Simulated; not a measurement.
# NiPt: single point with PBEsol

Crystal: NiPt.

```xyz
2
Lattice="1.3536 0.7815 4.2296 -1.3536 0.7815 4.2296 0.0000 -1.5630 4.2296" Properties=species:S:1:pos:R:3 pbc="T T T"
Pt   -0.0414   -0.0094    6.3333
Ni    0.0299    0.0215   -0.0215
```

The cell comes from a database or a generator and needn't be the stable form of this composition.

The cell isn't the ideal one: atoms moved at random, drawn with an rms of 0.05 Å.

| Property | Result |
| --- | --- |
| Program | unnamed code |
| Task | single point |
| Functional | PBEsol |
| Potentials or basis | all-electron LAPW, scalar-relativistic |
| Cutoff | 304 eV (chosen from the basis error) |
| Basis error allowed | 0.001 eV/atom |
| k mesh | 11 × 11 × 11 |
| Occupations | fermi-dirac, width 0.05 eV |
| Spin | collinear spin, ferromagnetic start |
| Starting moments | [0.0, 1.0] μB |

The pressure is -7.1 GPa and the largest force is 0.232 eV/Å. The band gap on the k mesh is none (metal or under the smearing width). The net moment is 1.03 μB per cell. The absolute moment is 1.14 μB per cell and the site moments are Pt +0.25; Ni +0.82 μB.

Forces in eV/Å, atoms in the order of the input:
```
Pt   0.190  0.083 -0.102
Ni  -0.190 -0.083  0.102
```

Stress tensor (GPa, compression positive):
```
-7.26  0.06 -0.25
 0.06 -7.32 -0.19
-0.25 -0.19 -6.58
```

Levels at points of the mesh, in eV from the Fermi level:
Spin up:
```csv
k point,band 29,band 30,band 31,band 32,band 33,band 34
"(0.00, 0.00, 0.00)",-1.35,-0.36,-0.35,-0.07,6.26,15.24
```
Spin down:
```csv
k point,band 26,band 27,band 28,band 29,band 30,band 31,band 32,band 33
"(0.00, 0.00, 0.00)",-2.13,-1.73,-0.74,-0.73,-0.07,0.32,0.33,6.53
```

Wall time 4.1 min on 2 threads of Intel(R) Xeon(R) 6975P-C (Granite Rapids), with other jobs on the host, peak memory 2.9 GiB.

The run has no spin-orbit coupling, so splittings on Pt are missing.
